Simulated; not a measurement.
## GaSb (P6_3mc), random displacements

These are results of an electronic-structure code, DFT PBE, scalar-relativistic, plane waves, PAW, not measurements. The runs took a 420 eV cutoff, a Γ-centred 12×12×8 mesh and Gaussian smearing (0.15 eV). No spin polarisation. Energies are free energies at this smearing, counted from the undisturbed cell; pressure is positive in compression.

Reference structure (relaxed at this level; this wurtzite form isn't the usual structure):

```
Ga Sb
1.0
     4.37980    0.00000    0.00000
    -2.18990    3.79302    0.00000
     0.00000    0.00000    7.21620
Ga Sb
2 2
Cartesian
  2.1899 1.2643 3.6107
  0.0000 2.5287 0.0026
  2.1899 1.2643 6.3109
  0.0000 2.5287 2.7028
```

The atoms are displaced (Å, in the unstrained cell):

```tsv
atom	ux	uy	uz
Ga1	0.004	0.041	0.294
Ga2	0.220	0.101	-0.249
Sb3	0.050	-0.164	0.122
Sb4	-0.274	0.021	-0.167
```

Strain (Voigt, engineering shear): (-0.0427, -0.0218, -0.0184, 0.0801, 0.0434, -0.1484).

(1) What are the energy change, the stress and the forces?

## Answers

(1) ΔE = 536.8 meV/atom; stress (xx, yy, zz, yz, xz, xy; compression positive) (6.58, 16.07, 7.18, -6.24, -4.05, 3.88) GPa.
```tsv
atom	Fx (eV/Å)	Fy	Fz
Ga1	-2.53	-1.25	-1.12
Ga2	0.45	-3.98	1.45
Sb3	-0.69	3.96	0.01
Sb4	2.77	1.27	-0.34
```

Cost: 1 run of about 3.4 core-minutes, on Intel Xeon Processor @ 2.70GHz (shared hosts).